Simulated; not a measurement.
## BaSn: computed properties

These are results of DFT PBEsol, scalar-relativistic, plane waves, PAW, not measurements.

Plane waves to 420 eV, a k mesh through Γ of 10×10×10 on the computed 4-atom cell and Gaussian smearing (0.10 eV); no spin polarisation.

The structure is relaxed at this level of theory with its symmetry kept. Whether it is the stable form of this composition wasn't checked.

Space group Cmcm (No. 63). a = 5.267 Å, b = 12.492 Å, c = 4.632 Å, α = 90.00°, β = 90.00°, γ = 90.00°
| atom | site | symmetry | x | y | z |
| --- | --- | --- | --- | --- | --- |
| Ba | 4c | m2m | 0.0000 | 0.1357 | 0.2500 |
| Sn | 4c | m2m | 0.0000 | 0.4269 | 0.2500 |

| Item | Value |
| --- | --- |
| Space group | Cmcm (No. 63) |
| Volume per atom | 38.10 Å³ |
| Formation energy from the elements' standard states (uncorrected) | -0.746 eV/atom |
| Kohn–Sham band gap | none (metal) |
| Density of states at the Fermi level | 1.41 states/eV per cell |
| Bulk modulus | 31 GPa |
| Its pressure derivative | 4.5 |
| Bader charges (e) | Ba (2 in the cell) 1.06, Sn (2 in the cell) -1.06 |

Spin-orbit coupling is left out, which matters for the bands of heavy elements.

Run times: 11 of the runs behind this took 5.3 s to 3.2 min of wall time each (median 54 s), on 1 to 4 threads of AMD EPYC 9R45 (Zen 5) or Arm Neoverse V1 (where recorded). Some hosts were shared, and the program was a development build.
